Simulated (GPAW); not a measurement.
Si:

```
CELL_PARAMETERS angstrom
-3.33608 3.33608 3.33608
3.33608 -3.33608 3.33608
3.33608 3.33608 -3.33608
ATOMIC_POSITIONS crystal
Si 0.50000 0.75000 0.25000
Si 0.25000 0.75000 0.50000
Si 0.25000 0.50000 0.75000
Si 0.50000 0.25000 0.75000
Si 0.75000 0.50000 0.25000
Si 0.75000 0.25000 0.50000
```

This isn't the form of Si at room conditions, which is diamond.

```yaml
Program: GPAW 26.7.0
Task: single point
Functional: PBE
Potentials_or_basis: GPAW PAW data sets (gpaw-data 1.2.1)
Cutoff: 600 eV
Basis: pw
k_mesh: 6 × 6 × 6
Occupations: fermi-dirac, width 0.05 eV
Spin: no spin polarisation
```

On this cell: pressure 2.2 GPa; largest force zero by symmetry; band gap on the k mesh 0.11 eV, indirect (least direct gap 0.35 eV).

The same run follows on a disturbed copy (atoms moved at random, drawn with an rms of 0.05 Å):

```
Si
1.0
    -3.33608    3.33608    3.33608
     3.33608   -3.33608    3.33608
     3.33608    3.33608   -3.33608
Si
6
Direct
  0.50111 0.75166 0.25215
  0.24558 0.74916 0.49462
  0.25694 0.50591 0.75117
  0.50100 0.24745 0.74328
  0.75121 0.50481 0.24965
  0.75148 0.25699 0.49865
```

Question: What changes?

Answer: The energy moves by +3.9 meV/atom; pressure 2.2 GPa; largest force 0.463 eV/Å; band gap on the k mesh none (metal or under the smearing width).

Forces in eV/Å, atoms in the order of the input:
```
Si   0.061 -0.210  0.282
Si   0.046  0.219  0.120
Si  -0.020 -0.090 -0.212
Si   0.459  0.034 -0.051
Si  -0.263 -0.259 -0.125
Si  -0.282  0.305 -0.014
```

Stress tensor (GPa, compression positive):
```
 2.04 -0.33 -0.46
-0.33  2.08 -0.11
-0.46 -0.11  2.52
```

Of two timed runs behind this (PBE single point; inputs of 6 atoms), the shorter took 48 s of wall time and the longer 4.7 min, on one thread of Intel Xeon Platinum 8488C (Sapphire Rapids). The hosts were shared with other jobs.
